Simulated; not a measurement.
# CaCl2: how the free axis answers a strain

CaCl2, Fm-3m, a = 6.624 Å. This isn't the usual stable structure of the compound. The program: PBEsol, PAW, 420 eV, Γ-centred 6×6×4 mesh on 6 atoms, Gaussian smearing 0.02 eV; no spin polarisation. Series: biaxial strain in the a-b plane, c and atoms relaxed; x is the strain in per cent. The axes a, b, c are those of the computed cell (4.684, 4.684, 6.624 Å), along [1 1 0], [-1 1 0], [0 0 1] of the cell named above. y is the change of c in per cent of 6.624 Å.

| x (%) | y (%) |
| --- | --- |
| -6.0 | ? |
| -4.0 | 1.80 |
| -2.0 | 0.85 |
| 0.0 | 0.00 |
| 2.0 | -0.64 |
| 4.0 | -1.20 |
| 6.0 | -1.63 |

Problem. Fit y = c1 x + c2 x² to the other rows, say what c1 measures, and predict the missing y.

Solution. Least squares on the rows shown. y = −0.3771 x + 0.01805 x². With no stress along c, c1 = −2C12/C11 = -0.377. At x = -6.0 the fit asked for gives 2.91 %. The run gave 2.87 %, so the fit is 0.04 % too high, within twice the rms miss on the fitted rows (0.02 %).

Run times: 14 of the runs behind this (inputs of 6 atoms) needed 5.6 to 28 s of wall time each (median 21 s), on one thread (processor not recorded). For example: PBEsol single point, 5.6 s; PBEsol cell relaxation (6 runs), 21 to 28 s each. This isn't a like-for-like benchmark. The program was a development build.
